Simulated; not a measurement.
TiTe2:

```
Te Ti
1.0
     3.77700    0.00000    0.00000
    -1.88850    3.27098    0.00000
     0.00000    0.00000    6.49800
Te Ti
2 1
Direct
  0.33333 0.66667 0.73720
  0.66667 0.33333 0.26280
  0.00000 0.00000 0.00000
```

```yaml
Program: an electronic-structure code
Task: relaxation of cell and atoms
Functional: PBE
Potentials_or_basis: built-in PAW
Cutoff: "420 eV (not typed: the program's choice for these potentials)"
k_mesh: 8 × 8 × 4
Occupations: fermi-dirac, width 0.05 eV
Spin: no spin polarisation
Hubbard_terms: Ti d U = 5 eV
```

At the start: volume 26.76 Å³/atom.

Question: How do energy, volume and symmetry change on relaxing?

Answer: It ends after 12 steps and the volume is 34.79 Å³/atom (+30.0 %); space group P-3m1 (No. 164, to 0.05 Å).

The path:
| step | energy change (eV) | largest force (eV/Å) | volume (Å³) |
| --- | --- | --- | --- |
| 1 | 0.0000 | 0.1788 | 80.28 |
| 2 | -0.2238 | 0.1604 | 90.90 |
| 3 | -0.2443 | 0.1423 | 95.55 |
| 4 | -0.2497 | 0.0260 | 96.53 |
| 5 | -0.2531 | 0.0264 | 98.06 |
| 6 | -0.2537 | 0.0038 | 99.19 |
| 7 | -0.2598 | 0.0041 | 99.19 |
| 8 | -0.2610 | 0.0016 | 100.70 |
| 9 | -0.2618 | 0.0064 | 102.89 |
| 10 | -0.2618 | 0.0008 | 103.62 |
| 11 | -0.2617 | 0.0029 | 104.37 |
| 12 | -0.2623 | 0.0029 | 104.37 |

Final structure:
```
CELL_PARAMETERS angstrom
4.00649 0.00000 0.00000
-2.00324 3.46972 0.00000
0.00000 0.00000 7.50802
ATOMIC_POSITIONS crystal
Te 0.33333 0.66667 0.77860
Te 0.66667 0.33333 0.22140
Ti 0.00000 0.00000 0.00000
```

Caveat: the volume moved by over 15 %; the plane-wave basis is chosen anew once the cell has moved, so the energies of steps on either side of that aren't comparable; this functional lacks dispersion, which binds the layers, so the pressure and a relaxed spacing across them are unreliable, and here the layers came unbound; the U is typed as a test and isn't derived for this compound.

Cost: the PBE+U cell relaxation behind this (3 atoms in its input) took 37 s of wall time on 2 threads of Arm Neoverse V2, with a peak memory of 0.49 GiB. Command: `dft run input.yaml --threads 2 --pin off --max-ram 5632MiB --backend cpu --events-out ev --progress --plain --runs-dir out`. The host was shared, and the program was a development build.
